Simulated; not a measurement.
RbBr (Pm-3m): what a change of settings does

```
CELL_PARAMETERS angstrom
4.12608 0.00000 0.00000
0.00000 4.12608 0.00000
0.00000 0.00000 4.12608
ATOMIC_POSITIONS crystal
Rb 0.00000 0.00000 0.00000
Br 0.50000 0.50000 0.50000
```

Unless marked otherwise, the numbers come from r²SCAN, all-electron LAPW, scalar-relativistic. k mesh 6×6×6, strains of ±0.008, fixed occupations, basis error target 0.5 meV/atom. The cell was relaxed by PAW under this functional. The structure is one entry of a database and needn't be the stable phase.

With these settings the run gives C11 = 37.8, C44 = 7.6 GPa and B_V = 17.3 GPa (relaxed ions).

Task: The run is repeated in the same cell with scf.n_extra_bands from its default to 2. What moves, and by how much?

Result: C11: +0 %; C44: -0.06 %; B_V: +0 %.

Cost: of two timed runs behind this (inputs of 2 atoms), the shorter took 1.8 min of wall time and the longer 1.9 min, on one thread of Arm Neoverse V2. The hosts were shared, so the times are rough. The program was a development build.
